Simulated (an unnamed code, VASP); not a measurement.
# One calculation of Nb2N, two programs

Contents of INCAR:

```
SYSTEM = Nb2N
  ALGO = Normal
  EDIFF = 1E-6
  EDIFFG = -0.01
  ENCUT = 600
  GGA = RP
  IBRION = 2
  ISIF = 3
  ISMEAR = -1
  LASPH = .True.
  LCHARG = .False.
  LREAL = .False.
  LWAVE = .False.
  NELM = 80
  NSW = 40
  PREC = Accurate
  SIGMA = 0.05
```

KPOINTS

```
k-points
0
Gamma
  10 10 6
  0 0 0
```

POSCAR

```
Nb2N
1.0
    3.1574200603      0.0000000000      0.0000000000
   -1.5787100301      2.7344059826      0.0000000000
    0.0000000000      0.0000000000      4.8566930000
Nb N
2 1
Direct
    0.3333333333      0.6666666667      0.7475800000
    0.6666666667      0.3333333333      0.2524200000
    0.0000000000      0.0000000000      0.5000000000
```

input.yaml

```yaml
crystal:
  lattice:
    - [3.1574200603, 0.0, 0.0]
    - [-1.5787100301, 2.7344059826, 0.0]
    - [0.0, 0.0, 4.856693]
  atoms:
    - { symbol: Nb, position: [0.3333333333, 0.6666666667, 0.74758] }
    - { symbol: Nb, position: [0.6666666667, 0.3333333333, 0.25242] }
    - { symbol: "N", position: [0.0, 0.0, 0.5] }
hamiltonian:
  xc: rpbe
  pseudopotentials: { kind: paw }
kpoints:
  mp_grid: { grid: [10, 10, 6] }
scf:
  occupations: { method: fermi_dirac, width: 0.05 }
output:
  forces: true
  stress: true
  eigenvalues: true
relax:
  f_tol: 0.01
  max_steps: 40
  cell: { stress_tol: 0.05 }
```

The cell comes from a database or a generator and needn't be the stable form of this composition.

Alike in both runs: task relaxation of cell and atoms; functional RPBE; k mesh 10 × 10 × 6; occupations fermi-dirac, width 0.05 eV; no spin polarisation.

|  | VASP | unnamed code |
| --- | --- | --- |
| version | VASP 6.6.1 | unnamed code |
| potentials or method | VASP PAW PBE potentials, release 64 (Nb_sv, N) | unnamed-code PAW |
| plane-wave cutoff (eV) | 600 | 420 |
| valence electrons in the cell | 31 | 31 |

```tsv
	VASP	unnamed code	unnamed code less VASP
gap on the k mesh at the Fermi level, each at its own relaxed structure (eV)	none	none	-
relaxed volume (Å³/atom)	13.96	14.00	+0.031
relaxed cell length with the largest relative difference (Å)	3.154	3.156	+0.0027
```

A gap of «none» marks a metal or a gap that the smearing closes.

Caveats: the PAW data sets were made with another functional, which shifts forces and pressure a little (VASP); the plane-wave basis is chosen anew once the cell has moved, so the energies of steps on either side of that aren't comparable (unnamed code); the PAW data sets come from PBE, with cores solved anew for the run's functional, which leaves a small shift of forces and pressure (unnamed code).

How long it took:

- unnamed code: 9 s of wall time on 2 threads of an Arm Neoverse V2, started by `dft run input.yaml --threads 2 --pin off --max-ram 5632MiB --backend cpu --events-out ev --progress --plain --runs-dir out`.

Each run was timed once on a shared host, so it is rough. The unnamed code's time covers its whole relaxation, of 6 steps. The unnamed code was a development build. These times show the scale of the cost.
